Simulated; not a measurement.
A 9-atom cell of SnP₂S₆ (R3) from a materials database at its r2SCAN+rVV10 geometry, run in a plane-wave code at 3 levels of theory. No spin polarisation and no zero-point or thermal motion.

The LDA input:
```yaml
crystal:
  lattice:
    - [3.0082436405, 1.7368102756, 6.494579868]
    - [-3.0082436405, 1.7368102756, 6.494579868]
    - [0.0, -3.4736205513, 6.4945798679]
  atoms:
    - { symbol: Sn, position: [0.3336673488, 0.3336673488, 0.3336673488] }
    - { symbol: P, position: [0.7232858177, 0.7232858177, 0.7232858177] }
    - { symbol: P, position: [0.6093657108, 0.6093657108, 0.6093657108] }
    - { symbol: S, position: [0.0788449754, 0.4302452811, 0.7452715772] }
    - { symbol: S, position: [0.4302452811, 0.7452715772, 0.0788449754] }
    - { symbol: S, position: [0.7452715772, 0.0788449754, 0.4302452811] }
    - { symbol: S, position: [0.9113128201, 0.5724324123, 0.2615400566] }
    - { symbol: S, position: [0.5724324123, 0.2615400566, 0.9113128201] }
    - { symbol: S, position: [0.2615400566, 0.9113128201, 0.5724324123] }
kpoints:
  mp_grid: { grid: [6, 6, 6] }
  band_path:
    path:
      - [0.0, 0.0, 0.0]
      - [-0.5, -0.5, -0.5]
      - [-0.5, -0.2143439363, -0.7856560637]
      - [-0.2143439363, 0.2143439363, -0.5]
      - [0.0, 0.0, -0.5]
      - [0.0, 0.3571719682, -0.3571719682]
      - [-0.3571719682, 0.0, -0.6428280318]
      - [-0.5, 0.0, -0.5]
      - [0.135417, 0.463542, -0.203125]
      - [0.1666666667, -0.5, -0.1666666667]
    npoints: 1
hamiltonian:
  xc: lda
scf:
  occupations: { method: fixed }
  n_extra_bands: 6
output:
  forces: true
  stress: true
  eigenvalues: true
```

Main results, then, where recorded, the levels near the gap in eV from the Fermi energy (columns number the bands from 0), one row a point of the path (Γ, T, H₂, H₀, L, S₀, S₂, F, (0.135, 0.464, -0.203), H₀–L (0.22)):
```
Crystal: 9 atoms, lattice volume = 203.595 Å³
Symmetry: 3 space group operations
Space group: R3 (ITA 146)
```
```
Basis set: ecut = 420 eV, 3981 PW (Γ)
k-points: 40 of 216 (time reversal used)
SCF 1 converged in 7 iterations: F = -12551.097118 eV  dr2 = 5.96e-8
Free energy (F): -12551.097118 eV
Fermi energy:    4.678875 eV
--- Forces (eV/Å), atoms counted from 1 ---
  atom   1  Sn      0.00000      0.00000      0.00109
  atom   2  P       0.00000      0.00000    -0.05771
  atom   3  P       0.00000      0.00000      0.05254
  atom   4  S       0.02825      0.03804    -0.00863
  atom   5  S       0.01882    -0.04348    -0.00863
  atom   6  S     -0.04707      0.00544    -0.00863
  atom   7  S       0.05229      0.00216      0.00998
  atom   8  S     -0.02428    -0.04636      0.00998
  atom   9  S     -0.02801      0.04421      0.00998
--- Stress (GPa, compression-positive) ---
       -1.597367       0.000000       0.000000
        0.000000      -1.597367       0.000000
        0.000000       0.000000      -1.072487
  P = ⅓ Tr σ = -1.4224 GPa (-14.224 kbar)
```
```tsv
band_27	band_28	band_29	band_30	band_31	band_32
-0.699	-0.364	-0.364	1.072	3.304	3.646
-0.676	-0.417	-0.417	1.614	3.324	3.923
-0.704	-0.151	-0.058	1.348	2.724	3.009
-0.704	-0.151	-0.058	1.348	2.724	3.009
-0.770	-0.350	-0.233	1.438	2.996	3.346
-0.721	-0.123	-0.011	1.317	2.663	2.930
-0.721	-0.123	-0.011	1.317	2.663	2.930
-0.706	-0.196	-0.101	1.624	3.161	3.265
-0.736	-0.130	0.000	1.288	2.637	2.901
-0.720	-0.132	0.000	1.288	2.637	2.894
```

The LDA gap is indirect, 1.07 eV (k = (0.135, 0.464, -0.203) to Γ), below the direct gap of 1.29 eV at k = (0.135, 0.464, -0.203).

Question: In the first input these blocks are replaced (the band path and keys that only write files left aside):
```yaml
kpoints:
  mp_grid: { grid: [4, 4, 4] }
hamiltonian:
  xc: hse06
```
What comes out?

Answer:
```
Basis set: ecut = 420 eV, 3981 PW (Γ)
k-points: 14 of 64 (time reversal used)
SCF 1 stopped early in 4 iterations: F = -12950.263382 eV  dr2 = 6.51e-5
Exchange kernel: α = 0.2500, screened, ω = 0.2079 Å⁻¹, Wigner–Seitz truncation, v(0) = 1046.7820 eV·Å³, q-mesh 4×4×4
SCF 2 stopped early in 8 iterations: F = -12958.546381 eV  dr2 = 2.04e-6
hybrid outer 1: dexx = +2.890e-2 eV, tail = 6.69e-5 eV
SCF 3 converged in 6 iterations: F = -12958.546054 eV  dr2 = 5.79e-10
hybrid outer 2: dexx = +2.197e-6 eV, tail = 3.50e-8 eV, Δε = 4.29e-4 eV, ΔF = 5.70e-3 eV/Å
Free energy (F): -12958.546054 eV
Fermi energy:    4.134445 eV
--- Forces (eV/Å), atoms counted from 1 ---
  atom   1  Sn      0.00000      0.00000      0.00160
  atom   2  P       0.00000      0.00000    -0.11406
  atom   3  P       0.00000      0.00000      0.12187
  atom   4  S     -0.10082      0.09385    -0.13524
  atom   5  S       0.13169      0.04038    -0.13524
  atom   6  S     -0.03087    -0.13424    -0.13524
  atom   7  S       0.02893    -0.13793      0.13210
  atom   8  S     -0.13392      0.04392      0.13210
  atom   9  S       0.10499      0.09402      0.13210
--- Stress (GPa, compression-positive) ---
        0.081465       0.000000       0.000000
        0.000000       0.081465       0.000000
        0.000000       0.000000       0.478619
  P = ⅓ Tr σ = 0.2138 GPa (2.138 kbar)
```
```tsv
band_27	band_28	band_29	band_30	band_31	band_32
-0.642	-0.305	-0.305	2.234	4.695	4.936
-0.630	-0.342	-0.342	2.752	4.772	5.218
-0.634	-0.071	0.016	2.493	4.004	4.327
-0.634	-0.071	0.016	2.493	4.004	4.327
-0.687	-0.286	-0.173	2.596	4.212	4.663
-0.651	-0.051	0.064	2.465	3.939	4.248
-0.651	-0.051	0.064	2.465	3.939	4.248
-0.610	-0.127	0.000	2.766	4.482	4.570
-0.680	-0.060	0.074	2.439	3.910	4.218
-0.665	-0.063	0.074	2.440	3.909	4.212
```
With HSE06 the valence top lies at k = (0.135, 0.464, -0.203) and the conduction bottom at Γ, 2.16 eV higher; the smallest vertical gap, at k = (0.135, 0.464, -0.203), is 2.37 eV. The mean stress, +0.2 GPa, is small, and the program warns that its thresholds are loose for a hybrid's stress.

PBE0. Against the first input these blocks differ (the band path and keys that only write files left aside):
```yaml
kpoints:
  mp_grid: { grid: [4, 4, 4] }
hamiltonian:
  xc: pbe0
```

```
Basis set: ecut = 420 eV, 3981 PW (Γ)
k-points: 14 of 64 (time reversal used)
SCF 1 stopped early in 4 iterations: F = -12950.264498 eV  dr2 = 6.47e-5
SCF 2 stopped early in 8 iterations: F = -12959.329333 eV  dr2 = 1.10e-5
hybrid outer 1: dexx = +4.692e-2 eV, tail = 8.74e-5 eV
SCF 3 converged in 6 iterations: F = -12959.329052 eV  dr2 = 1.12e-9
hybrid outer 2: dexx = +2.690e-6 eV, tail = 4.96e-8 eV, Δε = 1.69e-3 eV, ΔF = 3.31e-3 eV/Å
Free energy (F): -12959.329051 eV
Fermi energy:    3.760222 eV
--- Forces (eV/Å), atoms counted from 1 ---
  atom   1  Sn      0.00000      0.00000      0.00204
  atom   2  P       0.00000      0.00000    -0.11402
  atom   3  P       0.00000      0.00000      0.12228
  atom   4  S     -0.11146      0.10134    -0.14793
  atom   5  S       0.14349      0.04586    -0.14793
  atom   6  S     -0.03203    -0.14720    -0.14793
  atom   7  S       0.02837    -0.15107      0.14449
  atom   8  S     -0.14502      0.05097      0.14449
  atom   9  S       0.11665      0.10011      0.14449
--- Stress (GPa, compression-positive) ---
       -0.101791       0.000000       0.000000
        0.000000      -0.101791       0.000000
        0.000000       0.000000       0.320895
  P = ⅓ Tr σ = 0.0391 GPa (0.391 kbar)
```
```tsv
band_27	band_28	band_29	band_30	band_31	band_32
-0.642	-0.307	-0.307	2.924	5.422	5.658
-0.634	-0.342	-0.342	3.458	5.495	5.948
-0.636	-0.075	0.017	3.196	4.724	5.057
-0.636	-0.075	0.017	3.196	4.724	5.057
-0.687	-0.295	-0.179	3.305	4.930	5.400
-0.652	-0.053	0.067	3.166	4.659	4.977
-0.652	-0.053	0.067	3.166	4.659	4.977
-0.611	-0.131	0.000	3.480	5.211	5.305
-0.683	-0.063	0.078	3.139	4.629	4.946
-0.668	-0.065	0.077	3.140	4.629	4.940
```

The PBE0 gap is indirect, 2.85 eV (k = (0.135, 0.464, -0.203) to Γ), below the direct gap of 3.06 eV at k = (0.135, 0.464, -0.203). The mean stress, 0.0 GPa, is small, and the program warns that its thresholds are loose for a hybrid's stress.

The hybrids run on coarser meshes, which limits their stresses and small splittings of levels.

Totals of different functionals can't be compared.

Spin-orbit coupling is left out, which matters wherever the heavy atoms make up the band edges.

Cost: 6 timed runs behind this (inputs of 9 atoms) needed 4.2 s to 2.1 min of wall time each (median 41 s), on 8 threads of Intel Xeon Platinum 8488C (Sapphire Rapids). For example: LDA single point, 4.2 s; PBE band structure, 7 s; r2SCAN+rVV10 relaxation, 69 s; PBE0 single point, 2 min; HSE06 single point, 2.1 min. Launch command: `dft run input.yaml --threads 8 --pin off --max-ram 12902MiB --backend cpu --events-out ev --progress --plain --runs-dir out`. Each time covers all that its run computed. The hosts were shared, so the times are rough. The program was a development build.
